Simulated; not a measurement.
**Fe$_{2}$As under several functionals and dispersion corrections (calculated)**

Starting cell:

Space group P4/nmm:1 (No. 129). a = 3.687 Å, b = 3.687 Å, c = 5.780 Å, α = 90.00°, β = 90.00°, γ = 90.00°
| atom | site | symmetry | x | y | z |
| --- | --- | --- | --- | --- | --- |
| Fe | 2a | -4m2 | 0.0000 | 0.0000 | 0.0000 |
| Fe | 2c | 4mm | 0.0000 | 0.5000 | 0.3139 |
| As | 2c | 4mm | 0.0000 | 0.5000 | 0.7359 |

Plane waves and PAW, scalar-relativistic (no spin–orbit coupling), 6×6×4 k-mesh. Spin-polarised, started with parallel moments of up to 2.8 μB. In the setting of the table the starting cell (space group P4/nmm) has 3.687 × 3.687 × 5.780 Å. Each functional was followed to zero pressure with shape and atoms relaxed, then fitted over four more volumes within ±4 % of it.

(1) What cell, stiffness and gap does each give?

Results:

(1) 
```csv
functional,V0 (Å³/atom),cell,B0 (GPa),B′ from the pressures,gap on the mesh,largest moment in an atom's sphere (μB),cutoff (eV)
LDA,11.75,3.497 × 3.497 × 5.765 Å,182,–,zero (metallic on this mesh),"1.76, parallel",420
RPBE,13.39,3.721 × 3.721 × 5.799 Å,127,–,zero (metallic on this mesh),"2.62, parallel",420
```

The volumes span 14.0 %, from LDA to RPBE; the larger cell is the softer one (127 against 182 GPa). B′ is left blank where a third-order fit to these five points leaves it in doubt. Of 3 runs of this kind 1 is left out: 1 is in doubt (a loose fit, a gap or moment that comes and goes along the fit, no cell at zero pressure, a state that may not be the lowest or a known fault).

Caveats: only parallel moments were run, and the real order may differ.

Points behind the fit for RPBE:

```tsv
V (Å³/atom)	E − Emin (meV/atom)	P (GPa)
12.850	9.32	5.65
13.117	2.36	2.78
13.385	0.00	-0.04
13.653	2.07	-2.43
13.921	7.80	-4.56
```

Going from LDA to RPBE expands the cell almost entirely in the basal plane: a grows from 3.497 to 3.721 Å, while c barely changes. This points to the square net of Fe on the 2a site, whose short Fe–Fe contacts lie in that plane. The largest moment rises as well, from 1.76 to 2.62 μB. Stronger exchange splitting moves electrons from bonding minority-spin into antibonding majority-spin d states, which weakens the Fe–Fe bonds and probably adds to the expansion and softening. LDA's usual overbinding acts in the same direction, and two runs cannot separate the two effects.

Fe$_{2}$As is known as an antiferromagnet, with a c axis longer than either functional gives. RPBE also makes the basal plane too wide, so its error is one of shape as well as volume, and the imposed ferromagnetic alignment is a likely cause. The metallic result is what partly filled Fe d bands would lead one to expect. Agreement of either volume with experiment would therefore not by itself show that the functional describes the magnetism correctly.

Wall-clock times with 6 atoms in the input, where recorded: PBE single point, 12 s; RPBE fixed-volume relaxation (6 runs), 20 to 35 s each; LDA fixed-volume relaxation (6 runs), 24 to 67 s each; PBE fixed-volume relaxation, 51 s. They ran on 4 threads of Arm Neoverse V2. Launch command: `dft run input.yaml --threads 4 --pin off --max-ram 8192MiB --backend cpu --events-out ev --progress --plain --runs-dir out`. Each time covers all that its run computed. The hosts were shared, so the times are rough. The program was a development build.
